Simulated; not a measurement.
# TiGa₃: projected DOS by orbital

```xyz
4
Lattice="-1.8945 1.8945 4.3670 1.8945 -1.8945 4.3670 1.8945 1.8945 -4.3670" Properties=species:S:1:pos:R:3 pbc="T T T"
Ti    0.0000    0.0000    0.0000
Ga    0.0000    0.0000    4.3670
Ga    0.0000    1.8945    2.1835
Ga    1.8945    0.0000    2.1835
```

Atoms are numbered in the order listed.

The cell is COD entry 1522707, as deposited and not checked against the literature; nothing was relaxed.

Spin polarisation is left out, and whether a magnetic state lies lower isn't shown here.

The calculation used DFT, PBE, all-electron LAPW, scalar-relativistic.

Sampling and basis: a Γ-centred 14×14×14 k mesh, Fermi–Dirac smearing of 0.05 eV, basis error target 0.5 meV/atom, no spin polarisation.

States per eV for one atom of each kind, in 0.4 eV bins named by their centres, from the Fermi level, projected on a minimal set of Löwdin-orthogonalised atomic shells; orbitals are real harmonics on the Cartesian axes, equal curves share a column, and empty bins are left out, as is all above 2.9 eV, near the top of the computed bands.

Ti1 3d:

```
# E all dz2 dxz=dyz dx2-y2 dxy
-9.5 0.01 0.00 0.00 0.00 0.00
-9.1 0.01 0.00 0.00 0.00 0.00
-8.7 0.02 0.00 0.00 0.00 0.01
-8.3 0.02 0.00 0.00 0.00 0.01
-7.9 0.03 0.01 0.00 0.00 0.01
-7.5 0.06 0.01 0.01 0.00 0.02
-7.1 0.07 0.01 0.01 0.00 0.03
-6.7 0.06 0.01 0.02 0.00 0.02
-6.3 0.06 0.01 0.02 0.00 0.01
-5.9 0.07 0.01 0.02 0.01 0.01
-5.5 0.11 0.01 0.02 0.02 0.02
-5.1 0.12 0.01 0.02 0.03 0.03
-4.7 0.13 0.02 0.02 0.03 0.04
-4.3 0.13 0.02 0.02 0.03 0.04
-3.9 0.11 0.04 0.01 0.03 0.02
-3.5 0.13 0.03 0.02 0.03 0.02
-3.1 0.24 0.03 0.04 0.06 0.06
-2.7 0.29 0.04 0.05 0.08 0.07
-2.3 0.33 0.06 0.05 0.09 0.09
-1.9 0.53 0.10 0.08 0.11 0.15
-1.5 0.84 0.13 0.13 0.15 0.29
-1.1 1.40 0.22 0.30 0.19 0.39
-0.7 1.28 0.36 0.26 0.19 0.20
-0.3 1.42 0.46 0.29 0.12 0.26
0.1 0.97 0.17 0.28 0.02 0.22
0.5 0.89 0.03 0.32 0.01 0.21
0.9 0.73 0.10 0.19 0.15 0.10
1.3 2.11 0.68 0.13 0.81 0.35
1.7 3.43 0.75 0.26 1.88 0.28
2.1 1.83 0.13 0.62 0.21 0.25
2.5 1.83 0.21 0.59 0.09 0.35
```

Ga2 4p:

```
# E all pz px=py
-11.1 0.01 0.00 0.00
-10.7 0.03 0.02 0.01
-10.3 0.05 0.03 0.01
-9.9 0.08 0.05 0.01
-9.5 0.10 0.06 0.02
-9.1 0.09 0.05 0.02
-8.7 0.08 0.04 0.02
-8.3 0.07 0.04 0.02
-7.9 0.07 0.03 0.02
-7.5 0.11 0.06 0.03
-7.1 0.10 0.06 0.02
-6.7 0.09 0.06 0.02
-6.3 0.09 0.06 0.02
-5.9 0.15 0.05 0.05
-5.5 0.24 0.04 0.10
-5.1 0.20 0.04 0.08
-4.7 0.16 0.03 0.06
-4.3 0.12 0.03 0.05
-3.9 0.11 0.03 0.04
-3.5 0.20 0.04 0.08
-3.1 0.41 0.09 0.16
-2.7 0.37 0.07 0.15
-2.3 0.33 0.05 0.14
-1.9 0.39 0.05 0.17
-1.5 0.44 0.05 0.19
-1.1 0.39 0.06 0.17
-0.7 0.19 0.05 0.07
-0.3 0.16 0.04 0.06
0.1 0.08 0.01 0.04
0.5 0.05 0.00 0.02
0.9 0.06 0.01 0.02
1.3 0.33 0.12 0.11
1.7 0.27 0.07 0.10
2.1 0.46 0.28 0.09
2.5 0.37 0.18 0.10
```

Ga3 4p:

```
# E all pz px=py
-11.1 0.01 0.00 0.00
-10.7 0.03 0.01 0.01
-10.3 0.05 0.01 0.02
-9.9 0.07 0.01 0.03
-9.5 0.08 0.01 0.04
-9.1 0.10 0.01 0.04
-8.7 0.12 0.01 0.05
-8.3 0.13 0.03 0.05
-7.9 0.12 0.04 0.04
-7.5 0.18 0.06 0.06
-7.1 0.17 0.05 0.06
-6.7 0.13 0.04 0.05
-6.3 0.11 0.03 0.04
-5.9 0.13 0.05 0.04
-5.5 0.14 0.06 0.04
-5.1 0.14 0.06 0.04
-4.7 0.13 0.06 0.03
-4.3 0.14 0.07 0.04
-3.9 0.15 0.04 0.06
-3.5 0.20 0.06 0.07
-3.1 0.29 0.14 0.08
-2.7 0.29 0.14 0.07
-2.3 0.31 0.13 0.09
-1.9 0.41 0.16 0.12
-1.5 0.47 0.17 0.15
-1.1 0.55 0.22 0.17
-0.7 0.34 0.14 0.10
-0.3 0.24 0.08 0.08
0.1 0.13 0.03 0.05
0.5 0.07 0.00 0.03
0.9 0.04 0.01 0.02
1.3 0.20 0.02 0.09
1.7 0.20 0.03 0.08
2.1 0.20 0.04 0.08
2.5 0.17 0.04 0.06
```

Ti1 4s:

```
# E all
-11.1 0.04
-10.7 0.06
-10.3 0.05
-9.9 0.05
-9.5 0.04
-9.1 0.03
-8.7 0.02
-8.3 0.02
-7.9 0.02
-7.5 0.03
-7.1 0.02
-6.7 0.01
-6.3 0.01
-5.9 0.03
-5.5 0.03
-5.1 0.03
-4.7 0.02
-4.3 0.02
-3.9 0.02
-3.5 0.03
-3.1 0.04
-2.7 0.03
-2.3 0.02
-1.9 0.02
-1.5 0.02
-1.1 0.01
-0.7 0.01
-0.3 0.01
1.3 0.06
1.7 0.06
2.1 0.06
2.5 0.10
```

Ga2 4s:

```
# E all
-11.1 0.03
-10.7 0.05
-10.3 0.06
-9.9 0.06
-9.5 0.07
-9.1 0.08
-8.7 0.10
-8.3 0.13
-7.9 0.14
-7.5 0.20
-7.1 0.20
-6.7 0.13
-6.3 0.10
-5.9 0.10
-5.5 0.13
-5.1 0.15
-4.7 0.17
-4.3 0.21
-3.9 0.14
-3.5 0.07
-3.1 0.05
-2.7 0.08
-2.3 0.09
-1.9 0.11
-1.5 0.09
-1.1 0.09
-0.7 0.07
-0.3 0.04
0.1 0.02
0.5 0.01
1.3 0.05
1.7 0.07
2.1 0.12
2.5 0.17
```

Ga3 4s:

```
# E all
-11.1 0.03
-10.7 0.06
-10.3 0.07
-9.9 0.10
-9.5 0.11
-9.1 0.11
-8.7 0.11
-8.3 0.10
-7.9 0.08
-7.5 0.11
-7.1 0.11
-6.7 0.10
-6.3 0.10
-5.9 0.13
-5.5 0.20
-5.1 0.18
-4.7 0.14
-4.3 0.13
-3.9 0.09
-3.5 0.07
-3.1 0.07
-2.7 0.07
-2.3 0.07
-1.9 0.06
-1.5 0.04
-1.1 0.04
-0.7 0.03
-0.3 0.02
0.1 0.01
0.5 0.01
0.9 0.02
1.3 0.17
1.7 0.13
2.1 0.23
2.5 0.30
```

Run time: the run behind this (4 atoms in its input) took 3.5 min of wall time on one thread (processor not recorded). The program was a development build.
